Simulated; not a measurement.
Structures of MgTe: which is lowest?

Plane-wave DFT with scalar-relativistic PAW potentials, cutoff 420 eV, Γ-centred meshes chosen by cell and gap, Gaussian smearing with energies taken to zero width. Every cell was relaxed (cell and atoms) in a run of its own, within the symmetry of its start. Functional: PBEsol.

Relaxed structures (starts from databases or built by putting these elements on another compound's sites):
A. F-43m, 2 atoms in the computed cell, a = 6.439 Å; sites (symmetry × multiplicity) Mg -43m × 4, Te -43m × 4; start: database
B. P6_3mc, 4 atoms in the computed cell, a = 4.561 Å, c = 7.412 Å; sites (symmetry × multiplicity) Mg 3m. × 2, Te 3m. × 2; start: database
C. Fm-3m, 2 atoms in the computed cell, a = 5.906 Å; sites (symmetry × multiplicity) Mg m-3m × 4, Te m-3m × 4; start: database
D. P6_3/mmc, 4 atoms in the computed cell, a = 4.183 Å, c = 6.808 Å; sites (symmetry × multiplicity) Mg -3m. × 2, Te -6m2 × 2; start: database

Q: Rank them by energy. Could pressure change the order?

A:
```csv
structure,group,E − E(lowest) (meV/atom),V (Å³/atom),gap on mesh (eV)
D,P6_3/mmc,0.0,25.79,0.83
C,Fm-3m,12.5,25.75,0.45
B,P6_3mc,15.3,33.38,2.39
A,F-43m,17.0,33.37,2.35
```

D is lowest, 13 meV/atom under C. The two lowest differ in volume by under 3 %, too little for a first-order estimate of what pressure does to that pair (other pairs aren't weighed here); with rigid cells even 3 % in favour of the higher one would need about 3 GPa. Other structures may lie lower than all of these, and vibrations aren't counted.

Spin-orbit coupling is left out, which matters for the bands of heavy elements. An odd mesh misses points on the zone edge, so a gap read on it can be too wide.

Run times: 4 timed runs behind this (PBEsol cell relaxation; inputs of 2 to 4 atoms) needed 2.6 to 72 s of wall time each, on 1 to 4 threads of various Arm Neoverse and Intel Xeon processors (where recorded). Launch command of the longest: `dft run input.yaml --threads 1 --pin off --max-ram 3072MiB --backend cpu --events-out ev --progress --plain --runs-dir out`. Some hosts were shared with other jobs. The program was a development build.
